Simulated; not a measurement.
# InP: Cu interstitial

These are results of DFT PBE, scalar-relativistic, plane waves, PAW, not measurements. (420 eV cutoff, 2×2×2 k-mesh, shifted by half a step, Gaussian smearing of 0.02 eV, collinear spin)

Host crystal, relaxed:

```cif
data_structure
_symmetry_space_group_name_H-M 'P 1'
_symmetry_Int_Tables_number 1
_cell_length_a 4.2142
_cell_length_b 4.2142
_cell_length_c 4.2142
_cell_angle_alpha 60.000
_cell_angle_beta 60.000
_cell_angle_gamma 60.000
_cell_volume 52.92
loop_
_atom_site_label
_atom_site_type_symbol
_atom_site_fract_x
_atom_site_fract_y
_atom_site_fract_z
_atom_site_occupancy
In1 In 0.00000 0.00000 0.00000 1
P1 P 0.25000 0.25000 0.25000 1
```

Supercell of 32 atoms, rows in host cell vectors: 1 -3 1; -3 1 1; 1 1 -3. Atoms relax at the host's cell from a start displaced at random by 0.06 Å near the defect, so other minima may exist. The cell is small, so energies carry finite-size errors of tenths of an eV. The host's Kohn–Sham gap is 0.44 eV. Atoms are taken from and returned to the elements' standard states. Charged cells are corrected for image charges with the computed static dielectric tensor (mean 15.1) and aligned with the host's potential at far atoms (alignment terms reach 0.26 eV; the program doubts the alignment in some charges, where it is up to 0.26 eV). No band-filling term is added, and the Fermi level counts from the host's valence band top.

Starting moments were lost in some runs.

Defect: Cu interstitial set at (0.500, 0.500, 0.500) of the host cell. Before relaxation its nearest neighbours are 4 P at 2.58 Å, 6 In at 2.98 Å.

```tsv
charge	E_f at the valence band top (eV)	over the neutral state (eV)	moment (μB)	largest move (Å)	atoms near the site
+1	0.55	-1.25	0.00	0.07	3 P at 2.53 Å, 1 P at 2.55 Å, 2 In at 3.04 Å, 2 In at 3.05 Å, 2 In at 3.06 Å
0	1.80	0.00	0.49	0.08	1 P at 2.50 Å, 2 P at 2.51 Å, 1 P at 2.52 Å, 2 In at 3.04 Å, 1 In at 3.05 Å, 3 In at 3.06 Å
```

Among the charges computed the stable one is +1 at the valence band top and stays so across the gap. In charge 0 the extra carrier would gain by moving to a band edge of the host, so it isn't bound in the gap. In charge 0 the cell has partly filled bands: a level of the defect may be part filled, the carrier may sit in the host's bands, or levels may cross between the k points, so transitions that involve it are doubtful. Other sites of the defect weren't tried. Fractional moments come from partly filled bands of the small cell.

Cost: 6 of the runs behind this took 5.4 s to 7.6 min of wall time each (median 21 s), on 1 to 4 threads of Arm Neoverse V1 or Arm Neoverse V2 (where recorded). For example: PBE single point (32 atoms), 11 s on 4 threads; PBE relaxation (2 runs, 33 atoms), 6.2 to 7.6 min each on 4 threads. Launch command of the longest: `dft run input.yaml --threads 4 --pin off --max-ram 10240MiB --backend cpu --events-out ev --progress --plain --runs-dir out`. This isn't a like-for-like benchmark. Some machines were shared with other jobs. The program was a development build.
